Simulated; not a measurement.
Clean, relaxed (100) surface of HfN, space group Fm-3m (No. 225) (top face towards +c; atoms held fixed, by place in the list: 1, 2, 3, 4):

```xyz
8
Lattice="3.1831 0.0000 0.0000 0.0000 3.1831 0.0000 0.0000 0.0000 23.7523" Properties=species:S:1:pos:R:3 pbc="T T T"
Hf    1.5915    1.5915    8.5000
N     0.0000    0.0000    8.5000
Hf    0.0000    0.0000   10.7508
N     1.5915    1.5915   10.7508
Hf    1.5915    1.5915   12.9977
N     0.0000    0.0000   13.0259
Hf    0.0000    0.0000   15.1623
N     1.5915    1.5915   15.3224
```

Theory: DFT PBEsol, scalar-relativistic, plane waves, PAW. Plane waves to 420 eV, a k mesh through Γ of 9×9×1 on the computed 8-atom cell and Gaussian smearing (0.10 eV); no spin polarisation. A dipole correction removes the field between periodic images along c.

CH is adsorbed on the top face, one adsorbate per 10.1 Å², and relaxed from 3 starting sites (fractions of a and b). E_ads counts from the clean slab and the free adsorbate (spin-polarised where it has unpaired electrons); negative means bound. Heights count from the highest slab atom after relaxation. Δφ is the top face's. Δp counts per cell along +c. Bonded neighbours lie within 1.25 times the sum of covalent radii (1.35 for H) and, on that scale, within 12 % of the closest. With the adsorbate the cell is lengthened along c to keep the vacuum.

| start | ends at | E_ads (eV) | height (Å) | shortest contact | Δφ (eV) | Δp (e·Å) | whole? |
| --- | --- | --- | --- | --- | --- | --- | --- |
| top (N) at (0.50, 0.50) | (0.50, 0.50), 5 bonded neighbours (Hf and N) | -4.43 | 1.06 | C–N 1.39 Å | -0.04 | +0.002 | yes |
| hollow (Hf-Hf) at (0.00, 0.50) | (0.00, 0.50), 2 bonded neighbours (Hf), largest slab move 0.6 Å | -4.28 | 1.60 | C–Hf 2.25 Å | +2.34 | -0.156 | yes |
| bridge (N-Hf) at (0.25, 0.75) | (0.39, 0.61), 1 bonded neighbour (Hf) | -5.78 | 1.12 | C–N 1.47 Å | +1.10 | -0.067 | yes |

Among the sites tried, the lowest end comes from the bridge (N-Hf) at (0.25, 0.75) start; other sites may lie lower.

Each end is the local minimum or symmetric point that its start leads to. The slab is only 6.8 Å thick, so the energies aren't converged with thickness.

For at least one of the starts the bottom face's work function also shifts by over 0.1 eV: the slab is too thin to screen the adsorbate, so the work functions aren't converged with thickness.

Spin polarisation was left out, and a magnetic state may lie lower.

Wall time of the runs, where recorded: PBEsol cell relaxation (2 atoms), 10 s on 2 threads; PBEsol relaxation (5 runs, 2 to 10 atoms), 44 s to 4.4 min each on 1 to 2 threads. They ran on various AMD EPYC, Arm Neoverse and Intel Xeon processors (where recorded). Launch command of the longest: `dft run input.yaml --threads 2 --pin off --max-ram 5120MiB --backend cpu --events-out ev --progress --plain --runs-dir out`. Each time covers all that its run computed. Some hosts were shared with other jobs. The program was a development build.
